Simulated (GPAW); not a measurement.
# GaN (P6_3mc) in GPAW: a series of runs, part 2 of 2

GPAW 26.7.0. Earlier steps stand in the parts before.

## (4) Single point, PBE

run.py

```python
from ase.dft.bandgap import bandgap
from ase.io import read, write
from ase.units import GPa
from gpaw import GPAW, PW

atoms = read('GaN.xyz')

calc = GPAW(mode=PW(500),
            xc='PBE',
            kpts={'size': (7, 7, 4), 'gamma': True},
            occupations={'name': 'fermi-dirac', 'width': 0.05},
            nbands=18,
            convergence={'density': 1e-05, 'energy': 1e-05},
            maxiter=60,
            txt='gpaw.txt')
atoms.calc = calc
energy = atoms.get_potential_energy()
forces = atoms.get_forces()
stress = atoms.get_stress()
calc.write('gs.gpw')
write('result.traj', atoms)
print(f'Energy: {energy:.6f} eV')
print('Forces (eV/A):')
print(forces.round(4))
print('Stress (GPa):', (stress / GPa).round(3))
print('Fermi level:', round(calc.get_fermi_level(), 4), 'eV')
print(f'Gap: {bandgap(calc)[0]:.4f} eV, direct: {bandgap(calc, direct=True)[0]:.4f} eV')
```

GaN.xyz

```xyz
4
Lattice="3.1800000000 0.0000000000 0.0000000000 -1.5900000000 2.7539607840 0.0000000000 0.0000000000 0.0000000000 5.1660000000" Properties=species:S:1:pos:R:3 pbc="T T T"
Ga     1.5900000002      0.9179869279      2.5830000000
Ga    -0.0000000002      1.8359738561      0.0000000000
N      1.5900000002      0.9179869279      4.5202500000
N     -0.0000000002      1.8359738561      1.9372500000
```

Potentials or basis: GPAW PAW data sets (gpaw-data 1.2.1), pw.

Started as:

```
$ OMP_NUM_THREADS=1 python run.py
```

gpaw.txt:

```text
__  _  _
 | _ |_)|_||  |
 |__||  | ||/\| - 26.7.0

Input parameters:
  mode=PW(ecut=500.0),
  convergence={'density': 1e-05, 'energy': 1e-05},
  kpts=MonkhorstPack(size=(7, 7, 4), gamma=True),
  maxiter=60,
  nbands=18,
  occupations=Occupations(name='fermi-dirac', width=0.05),
  xc=XC(name='PBE')

Diagonalizing LCAO Hamiltonian
Converting LCAO to pw mode

           N

           Ga
        N

        Ga

Atoms  # Å, Bohr magnetons
|   | symbol |         x |        y |        z |    initial magnetic moments |
|---|--------|-----------|----------|----------|-----------------------------|
| 0 |     Ga |  1.590000 | 0.917987 | 2.583000 | ( 0.0000,  0.0000,  0.0000) |
| 1 |     Ga | -0.000000 | 1.835974 | 0.000000 | ( 0.0000,  0.0000,  0.0000) |
| 2 |      N |  1.590000 | 0.917987 | 4.520250 | ( 0.0000,  0.0000,  0.0000) |
| 3 |      N | -0.000000 | 1.835974 | 1.937250 | ( 0.0000,  0.0000,  0.0000) |

Unit cell  # Å
| periodic |         x |        y |        z |  lengths |     angles |
|----------|-----------|----------|----------|----------|------------|
|      yes |  3.180000 | 0.000000 | 0.000000 | 3.180000 |  90.000000 |
|      yes | -1.590000 | 2.753961 | 0.000000 | 3.180000 |  90.000000 |
|      yes |  0.000000 | 0.000000 | 5.166000 | 5.166000 | 120.000000 |

Number of symmetries: 6
Symmetry operations  # r_c * U_cc + t_c -> r_c
|   | kind |            matrix            |
|---|------|------------------------------|
| 0 |  σ   |  1, 1, 0,  0,-1, 0,  0, 0, 1 |
| 1 |  E   |  1, 0, 0,  0, 1, 0,  0, 0, 1 |
| 2 |  C3  |  0, 1, 0, -1,-1, 0,  0, 0, 1 |
| 3 |  σ   |  0,-1, 0, -1, 0, 0,  0, 0, 1 |
| 4 |  σ   | -1, 0, 0,  1, 1, 0,  0, 0, 1 |
| 5 |  C3  | -1,-1, 0,  1, 0, 0,  0, 0, 1 |

BZ-sampling:
  Number of BZ points: 196
  Number of IBZ points: 28

  Monkhorst-Pack size: [7, 7, 4]
  Monkhorst-Pack shift: [0.0, 0.0, 0.125]

K-points  # in reciprocal-cell coordinates
|     |                                coordinates |     weight |
|-----|--------------------------------------------|------------|
|   0 | (  0.00000000,   0.00000000,   0.00000000) | 0.00510204 |
|   1 | (  0.00000000,   0.00000000,   0.25000000) | 0.01020408 |
|   2 | (  0.00000000,   0.00000000,   0.50000000) | 0.00510204 |
|   3 | (  0.14285714,   0.00000000,  -0.25000000) | 0.03061224 |
|   4 | (  0.14285714,   0.00000000,   0.00000000) | 0.03061224 |
|   5 | (  0.14285714,   0.00000000,   0.25000000) | 0.03061224 |
|   6 | (  0.14285714,   0.00000000,   0.50000000) | 0.03061224 |
|   7 | (  0.28571429,  -0.14285714,   0.00000000) | 0.03061224 |
|   8 | (  0.28571429,  -0.14285714,   0.25000000) | 0.06122449 |
|   9 | (  0.28571429,  -0.14285714,   0.50000000) | 0.03061224 |
| ... |                                            |            |
|  27 | (  0.42857143,   0.42857143,   0.50000000) | 0.03061224 |

Plane wave coefficients: 1182
Cutoff: 500.0 eV

Spin-components: 1 (collinear spins)
Bands:           18
Projectors:      20
Spin-degeneracy: 2
Datatype:        complex128

Parallelization:
  kpt:    1
  domain: 1
  band:   1

Density:
  Valence electrons: 16.0
  Components: 1
  Grid points: [18 18 27]
  Charge: 0.0  # |e|

Potential:
  Grid points: [18 18 27]

species:
  Ga:
    name:    Gallium
    Z:       31.0
    valence: 3
    core:    28
    charge:  0.0  # [|e|]
    compensation charges:
      type: gauss
      rc: 0.37  # [Å]
      lmax: 2
    cutoffs:
      filter: 2.06  # [Å]
      core: 4.17  # [Å]
    projectors
    | kind |    occ | energy [eV] | rcut [Å] |
    |------|--------|-------------|----------|
    |   4s |  2.000 |      -8.945 |    1.164 |
    |   4p |  1.000 |      -2.580 |    1.164 |
    |    s |        |      18.266 |    1.164 |
    |    p |        |      24.631 |    1.164 |
    |    d |        |       0.000 |    1.164 |

    Using partial waves for Ga as LCAO basis

  N:
    name:    Nitrogen
    Z:       7.0
    valence: 5
    core:    2
    charge:  0.0  # [|e|]
    compensation charges:
      type: gauss
      rc: 0.18  # [Å]
      lmax: 2
    cutoffs:
      filter: 1.11  # [Å]
      core: 0.96  # [Å]
    projectors
    | kind |    occ | energy [eV] | rcut [Å] |
    |------|--------|-------------|----------|
    |   2s |  2.000 |     -18.583 |    0.603 |
    |   2p |  3.000 |      -7.089 |    0.529 |
    |    s |        |       8.629 |    0.603 |
    |    p |        |      20.123 |    0.529 |
    |    d |        |       0.000 |    0.577 |

    Using partial waves for N as LCAO basis

Reference energy: -108732.786066  # eV

eigensolver:
  PPCG
  Converge bands: occupied
  niter=2

density mixing:
  MSR1-Mixer
  Pratt-step length: 0.05
  Maximum mixing coefficient: 0.75
  Old densities: 10
  SVD Regularization: 0.005
  Good broyden scale: 1.0
  Trust region scale: 1.0
  Backstep threshold: 4.0
  History deletion threshold: 6.0
  Fourier metric: weight=20.0, sigma=0.015

occupation numbers:
  Fermi-Dirac:
    width: 0.0500  # eV

poisson solver:
  ecut: 4000.0  # eV

xc functional:
  name: PBE with 2 nearest neighbor stencil

convergence criteria:
- Maximum integral of absolute [dens]ity change: 1e-05 electrons / valence electron
- Maximum [total energy] change in last 3 cyles: 1e-05 eV / valence electron
- Maximum integral of absolute [eigenst]ate change: 4e-08 eV^2 / valence electron
maximum number of iterations: 60

SCF iterations
|iter     | |      energy | eigst |  dens |
|---------|-|-------------|-------|-------|
|iter:   1| |  -26.272139 | -0.33 |       |
|iter:   2| |  -25.399118 | -1.91 | -0.58 |
|iter:   3| |  -22.971127 | -0.58 | -0.63 |
|iter:   4| |  -22.965042 | -3.04 | -1.31 |
|iter:   5| |  -22.964912 | -3.52 | -1.59 |
|iter:   6| |  -22.964950c| -5.41 | -2.87 |
|iter:   7| |  -22.964974c| -6.15 | -3.19 |
|iter:   8| |  -22.964973c| -7.13 | -3.96 |
|iter:   9| |  -22.964973c| -7.54c| -4.47 |
|iter:  10| |  -22.964973c| -8.01c| -4.91 |
|iter:  11| |  -22.964973c| -9.23c| -5.75c|

Converged in 11 steps
Energy contributions relative to reference atoms: (reference = -108732.786066)

Energy contributions:
  Kinetic:          65.309996
  Coulomb:         -55.452977
  Zero:              0.002450
  External:          0.000000
  Xc:              -32.824442
  Entropy:          -0.000000
  Spinorbit:         0.000000
  ----------------------------
  Free energy:     -22.964973
  Extrapolated:    -22.964973

dipole moment: (-0.000053, -0.000022, -11.563236)  # |e|*Ang

Fermi level: 7.603
Eigenvalues  # (at kpt = [0.000, 0.000, 0.000])
| band index |      eig [eV] | occ [0-2] |
|------------|---------------|-----------|
|          0 |        -9.504 |     2.000 |
|          1 |        -7.142 |     2.000 |
|          2 |        -0.522 |     2.000 |
|          3 |         5.538 |     2.000 |
|          4 |         5.538 |     2.000 |
|          5 |         6.546 |     2.000 |
[... 8 lines left out ...]
|         14 |        18.429 |     0.000 |
|         15 |        18.429 |     0.000 |
|        ... |               |           |
|         17 |        21.840 |     0.000 |

Gap: 1.943 eV
Transition (v -> c):
  (s=0, k=0, n=7, [0.00, 0.00, 0.00]) -> (s=0, k=0, n=8, [0.00, 0.00, 0.00])
No difference between direct/indirect transitions

Forces  # eV/Ang
|        x |        y |        z |
|----------|----------|----------|
|  0.00000 |  0.00000 | -0.18454 |  # Ga   0
|  0.00000 | -0.00000 | -0.18382 |  # Ga   1
|  0.00000 |  0.00000 |  0.20550 |  # N    2
| -0.00000 |  0.00000 |  0.16067 |  # N    3

Stress tensor  # eV/Ang^3
|        x |         y |         z |
|----------|-----------|-----------|
| 0.006008 |  0.000000 |  0.000000 |
| 0.000000 |  0.006008 | -0.000000 |
| 0.000000 | -0.000000 | -0.008355 |

# Writing to gs.gpw (mode='')
```

These settings aren't checked as converged: the numbers below hold their error.

Results:

```yaml
Free_energy: -22.9650 eV
Pressure: -0.2 GPa
Largest_force: 0.205 eV/Å
Band_gap_on_the_k_mesh: 1.94 eV, direct
```

Caveat: the cutoff is short for stress and forces, so pressures can be off by a GPa or more; the data sets keep Ga 3d, Li 1s and Be 1s frozen, and some such compounds lay over 1.5 % in volume off other programs.

## (5) Relaxation of cell and atoms, rSCAN+D3(BJ)

run.py

```python
from ase.calculators.mixing import SumCalculator
from ase.filters import FrechetCellFilter
from ase.io import read, write
from ase.optimize import BFGS
from dftd3.ase import DFTD3
from gpaw import GPAW, PW

atoms = read('GaN.xyz')

calc = GPAW(mode=PW(800),
            xc='MGGA_X_RSCAN+MGGA_C_RSCAN',
            kpts={'size': (7, 7, 4), 'gamma': True},
            occupations={'name': 'fermi-dirac', 'width': 0.05},
            nbands=18,
            convergence={'density': 1e-05, 'energy': 1e-05},
            maxiter=150,
            txt='gpaw.txt')
atoms.calc = SumCalculator([calc, DFTD3(method='rscan', damping='d3bj')])
opt = BFGS(FrechetCellFilter(atoms), trajectory='relax.traj', logfile='-')
done = opt.run(fmax=0.01, steps=60)
calc.write('gs.gpw')
write('result.traj', atoms)
print('Converged:', done)
print('Cell:', atoms.cell.cellpar().round(4))
print('Volume:', round(atoms.get_volume(), 4))
print(atoms.get_scaled_positions().round(5))
```

GaN.xyz is that of step 4.

Started as:

```
$ OMP_NUM_THREADS=1 python run.py
```

Results (log left out):

```yaml
Free_energy: -59.6107 eV
Relaxed_volume: 11.56 Å³/atom
Relaxed_cell: a = 3.202 Å, b = 3.202 Å, c = 5.207 Å, α = 90.00°, β = 90.00°, γ = 120.00°
Space_group_after_relaxing_to_0.05_Å: P6_3mc (No. 186)
Energy_gained_by_relaxing: 5.3 meV/atom
Ionic_steps: 6
Pressure_after_relaxing: 0.0 GPa
Largest_force_after_relaxing: 0.005 eV/Å
Band_gap_on_the_k_mesh: 2.40 eV, direct
Dispersion_energy_per_atom: -0.143 eV
```

Forces on the atoms (eV/Å):
```
Ga   0.000  0.000  0.001
Ga   0.000  0.000  0.001
N    0.000  0.000 -0.005
N    0.000  0.000 -0.005
```

Stress tensor (GPa, compression positive):
```
-0.01  0.00  0.00
 0.00 -0.01  0.00
 0.00  0.00 -0.09
```

The path:
```tsv
step	energy change (eV)	largest force (eV/Å)	pressure (GPa)	volume (Å³)
1	0.0000	0.1849	5.06	45.24
2	-0.0072	0.0896	4.13	45.42
3	-0.0187	0.0897	1.22	45.99
4	-0.0201	0.0763	0.50	46.13
5	-0.0210	0.0255	-0.04	46.25
6	-0.0211	0.0051	-0.04	46.25
```

Final structure:
```xyz
4
Lattice="3.2024 0.0000 0.0000 -1.6012 2.7734 0.0000 0.0000 0.0000 5.2069" Properties=species:S:1:pos:R:3 pbc="T T T"
Ga    1.6012    0.9245    2.5977
Ga    0.0000    1.8489   -0.0057
N     1.6012    0.9245    4.5611
N     0.0000    1.8489    1.9576
```

Levels at points of the mesh, in eV from the valence-band top:
| k point | band 5 | band 6 | band 7 | band 8 | band 9 | band 10 | band 11 | band 12 |
| --- | --- | --- | --- | --- | --- | --- | --- | --- |
| (0.00, 0.00, 0.00) | -1.04 | -0.02 | 0.00 | 0.00 | 2.40 | 4.82 | 9.99 | 10.54 |
| (0.00, 0.00, 0.50) | -0.53 | -0.53 | -0.53 | -0.53 | 4.80 | 4.80 | 9.20 | 9.20 |

Caveat: the data sets keep Ga 3d, Li 1s and Be 1s frozen, and some such compounds lay over 1.5 % in volume off other programs; the real-space grid changes only in steps as the cell moves; the PAW data sets were made with another functional, which shifts forces and pressure a little. Zero-point motion and thermal expansion aren't in these numbers.

## (6) Relaxation of cell and atoms, PBE+D4, target pressure 5 GPa, at which the enthalpy is minimised

run.py

```python
from ase.calculators.mixing import SumCalculator
from ase.filters import FrechetCellFilter
from ase.io import write
from ase.optimize import FIRE
from ase.spacegroup import crystal
from ase.units import GPa
from dftd4.ase import DFTD4
from gpaw import GPAW, PW

# Ga 2b
# N 2b
atoms = crystal(['Ga', 'N'],
                basis=[[0.6666666667, 0.3333333333, 0.5],
                       [0.6666666667, 0.3333333333, 0.875]],
                spacegroup=186, setting=1,  # P6_3mc
                cellpar=[3.18, 3.18, 5.166, 90.0, 90.0, 120.0],
                primitive_cell=True)

calc = GPAW(mode=PW(800),
            xc='PBE',
            kpts={'size': (7, 7, 4), 'gamma': True},
            occupations={'name': 'fermi-dirac', 'width': 0.05},
            nbands=18,
            convergence={'density': 1e-05, 'energy': 1e-05},
            maxiter=150,
            txt='gpaw.txt')
atoms.calc = SumCalculator([calc, DFTD4(method='pbe')])
opt = FIRE(FrechetCellFilter(atoms, scalar_pressure=5 * GPa), trajectory='relax.traj', logfile='-')
done = opt.run(fmax=0.01, steps=100)
calc.write('gs.gpw')
write('result.traj', atoms)
print('Converged:', done)
print('Cell:', atoms.cell.cellpar().round(4))
print('Volume:', round(atoms.get_volume(), 4))
print(atoms.get_scaled_positions().round(5))
```

Potentials or basis: GPAW PAW data sets (gpaw-data 1.2.1), pw.

Started as:

```
$ OMP_NUM_THREADS=1 python run.py
```

gpaw.txt:

```text
__  _  _
 | _ |_)|_||  |
 |__||  | ||/\| - 26.7.0

Input parameters:
  mode=PW(ecut=800.0),
  convergence={'density': 1e-05, 'energy': 1e-05},
  kpts=MonkhorstPack(size=(7, 7, 4), gamma=True),
  maxiter=150,
  nbands=18,
  occupations=Occupations(name='fermi-dirac', width=0.05),
  xc=XC(name='PBE')

Diagonalizing LCAO Hamiltonian
Converting LCAO to pw mode

           N

           Ga
        N

        Ga

Atoms  # Å, Bohr magnetons
|   | symbol |         x |        y |        z |    initial magnetic moments |
|---|--------|-----------|----------|----------|-----------------------------|
| 0 |     Ga |  1.590000 | 0.917987 | 2.583000 | ( 0.0000,  0.0000,  0.0000) |
| 1 |     Ga | -0.000000 | 1.835974 | 0.000000 | ( 0.0000,  0.0000,  0.0000) |
| 2 |      N |  1.590000 | 0.917987 | 4.520250 | ( 0.0000,  0.0000,  0.0000) |
| 3 |      N | -0.000000 | 1.835974 | 1.937250 | ( 0.0000,  0.0000,  0.0000) |

Unit cell  # Å
| periodic |         x |        y |        z |  lengths |     angles |
|----------|-----------|----------|----------|----------|------------|
|      yes |  3.180000 | 0.000000 | 0.000000 | 3.180000 |  90.000000 |
|      yes | -1.590000 | 2.753961 | 0.000000 | 3.180000 |  90.000000 |
|      yes |  0.000000 | 0.000000 | 5.166000 | 5.166000 | 120.000000 |

Number of symmetries: 6
Symmetry operations  # r_c * U_cc + t_c -> r_c
|   | kind |            matrix            |
|---|------|------------------------------|
| 0 |  σ   |  1, 1, 0,  0,-1, 0,  0, 0, 1 |
| 1 |  E   |  1, 0, 0,  0, 1, 0,  0, 0, 1 |
| 2 |  C3  |  0, 1, 0, -1,-1, 0,  0, 0, 1 |
| 3 |  σ   |  0,-1, 0, -1, 0, 0,  0, 0, 1 |
| 4 |  σ   | -1, 0, 0,  1, 1, 0,  0, 0, 1 |
| 5 |  C3  | -1,-1, 0,  1, 0, 0,  0, 0, 1 |

BZ-sampling:
  Number of BZ points: 196
  Number of IBZ points: 28

  Monkhorst-Pack size: [7, 7, 4]
  Monkhorst-Pack shift: [0.0, 0.0, 0.125]
[... 184 lines left out ...]
Stress tensor  # eV/Ang^3
|         x |         y |         z |
|-----------|-----------|-----------|
| -0.090673 |  0.000000 | -0.000000 |
|  0.000000 | -0.090673 |  0.000000 |
| -0.000000 |  0.000000 | -0.104509 |

Forces  # eV/Ang
|        x |       y |        z |
|----------|---------|----------|
|  0.00000 | 0.00000 | -0.18139 |  # Ga   0
| -0.00000 | 0.00000 | -0.18135 |  # Ga   1
| -0.00000 | 0.00000 |  0.18132 |  # N    2
|  0.00000 | 0.00000 |  0.18042 |  # N    3

Interpolating wave functions to new cell

           N

           Ga
        N
[... 11 lines left out ...]
Unit cell  # Å
| periodic |         x |         y |         z |  lengths |     angles |
|----------|-----------|-----------|-----------|----------|------------|
|      yes |  3.182077 | -0.000000 | -0.000000 | 3.182077 |  90.000000 |
|      yes | -1.591038 |  2.755759 | -0.000000 | 3.182077 |  90.000000 |
|      yes | -0.000000 | -0.000000 |  5.171418 | 5.171418 | 120.000000 |

Number of symmetries: 6
Symmetry operations  # r_c * U_cc + t_c -> r_c
|   | kind |            matrix            |
|---|------|------------------------------|
| 0 |  σ   |  1, 1, 0,  0,-1, 0,  0, 0, 1 |
| 1 |  E   |  1, 0, 0,  0, 1, 0,  0, 0, 1 |
| 2 |  C3  |  0, 1, 0, -1,-1, 0,  0, 0, 1 |
| 3 |  σ   |  0,-1, 0, -1, 0, 0,  0, 0, 1 |
| 4 |  σ   | -1, 0, 0,  1, 1, 0,  0, 0, 1 |
| 5 |  C3  | -1,-1, 0,  1, 0, 0,  0, 0, 1 |

BZ-sampling:
  Number of BZ points: 196
  Number of IBZ points: 28

  Monkhorst-Pack size: [7, 7, 4]
  Monkhorst-Pack shift: [0.0, 0.0, 0.125]
[... 188 lines left out ...]
Forces  # eV/Ang
|        x |        y |        z |
|----------|----------|----------|
| -0.00000 | -0.00000 | -0.11358 |  # Ga   0
|  0.00000 |  0.00000 | -0.11358 |  # Ga   1
|  0.00000 | -0.00000 |  0.11339 |  # N    2
|  0.00000 |  0.00000 |  0.11261 |  # N    3

Diagonalizing LCAO Hamiltonian
Converting LCAO to pw mode

           N

           Ga
        N

        Ga

Atoms  # Å, Bohr magnetons
|   | symbol |         x |        y |         z |    initial magnetic moments |
|---|--------|-----------|----------|-----------|-----------------------------|
| 0 |     Ga |  1.593057 | 0.919752 |  2.585891 | ( 0.0000,  0.0000,  0.0000) |
| 1 |     Ga | -0.000000 | 1.839503 | -0.004724 | ( 0.0000,  0.0000,  0.0000) |
| 2 |      N |  1.593057 | 0.919752 |  4.538298 | ( 0.0000,  0.0000,  0.0000) |
| 3 |      N | -0.000000 | 1.839503 |  1.947657 | ( 0.0000,  0.0000,  0.0000) |
[... 1831 lines left out ...]
Forces  # eV/Ang
|        x |        y |        z |
|----------|----------|----------|
| -0.00000 |  0.00000 | -0.00212 |  # Ga   0
|  0.00000 | -0.00000 | -0.00208 |  # Ga   1
|  0.00001 | -0.00001 |  0.00173 |  # N    2
| -0.00001 |  0.00001 |  0.00185 |  # N    3

# Writing to gs.gpw (mode='')
```

Results:

| Item | Value |
| --- | --- |
| Free energy | -25.8067 eV |
| Relaxed volume | 11.53 Å³/atom |
| Relaxed cell | a = 3.200 Å, b = 3.200 Å, c = 5.203 Å, α = 90.00°, β = 90.00°, γ = 120.00° |
| Space group after relaxing (to 0.05 Å) | P6_3mc (No. 186) |
| Energy change on relaxing (the enthalpy is what falls) | -11.2 meV/atom |
| Ionic steps | 10 |
| Pressure after relaxing | 5.0 GPa |
| Band gap on the k mesh | 1.96 eV, direct |
| Dispersion energy per atom | -0.397 eV |

Forces on the atoms (eV/Å):
```
Ga   0.000  0.000 -0.002
Ga   0.000  0.000 -0.002
N    0.000  0.000  0.002
N    0.000  0.000  0.002
```

The path:
```csv
step,energy change (eV),largest force (eV/Å),pressure (GPa),volume (Å³)
1,0.0000,0.1808,9.45,45.24
2,-0.0077,0.1133,8.87,45.35
3,-0.0199,0.0100,7.82,45.55
4,-0.0326,0.0815,6.44,45.82
5,-0.0441,0.1158,4.95,46.13
6,-0.0443,0.1063,4.95,46.13
7,-0.0445,0.0884,4.95,46.13
8,-0.0447,0.0631,4.95,46.13
9,-0.0449,0.0322,4.95,46.13
10,-0.0449,0.0020,4.96,46.12
```

Final structure:
```cif
data_structure
_symmetry_space_group_name_H-M 'P 1'
_symmetry_Int_Tables_number 1
_cell_length_a 3.1995
_cell_length_b 3.1995
_cell_length_c 5.2028
_cell_angle_alpha 90.000
_cell_angle_beta 90.000
_cell_angle_gamma 120.000
_cell_volume 46.12
loop_
_atom_site_label
_atom_site_type_symbol
_atom_site_fract_x
_atom_site_fract_y
_atom_site_fract_z
_atom_site_occupancy
Ga1 Ga 0.66667 0.33333 0.49902 1
Ga2 Ga 0.33333 0.66667 0.99902 1
N1 N 0.66667 0.33333 0.87597 1
N2 N 0.33333 0.66667 0.37596 1
```

Caveat: the data sets keep Ga 3d, Li 1s and Be 1s frozen, and some such compounds lay over 1.5 % in volume off other programs; the real-space grid changes only in steps as the cell moves. Zero-point motion and thermal expansion aren't in these numbers.

## (7) Overview

| level | cell | optimizer | max steps | target pressure | gap on the mesh (eV) | pressure (GPa) | largest force (eV/Å) |
| --- | --- | --- | --- | --- | --- | --- | --- |
| r2SCAN+D4 | relaxed to -2 GPa | BFGS | 40 | -2 GPa | 2.32 | -2.0 | 0.01 |
| rSCAN+D3(BJ) | relaxed | BFGS | 60 | - | 2.40 | 0.0 | 0.01 |
| PBE+D4 | relaxed to 5 GPa | FIRE | 100 | 5 GPa | 1.96 | 5.0 | - |

Alike in all rows: task relaxation of cell and atoms; potentials or basis GPAW PAW data sets (gpaw-data 1.2.1), pw; no spin polarisation; k mesh 7 × 7 × 4; cutoff (eV) 800; smearing fermi-dirac 0.05 eV.

Caveats: the data sets keep Ga 3d, Li 1s and Be 1s frozen, and some such compounds lay over 1.5 % in volume off other programs; the real-space grid changes only in steps as the cell moves; the PAW data sets were made with another functional, which shifts forces and pressure a little (some runs).

Absolute energies hang on the potentials; compare differences alone.
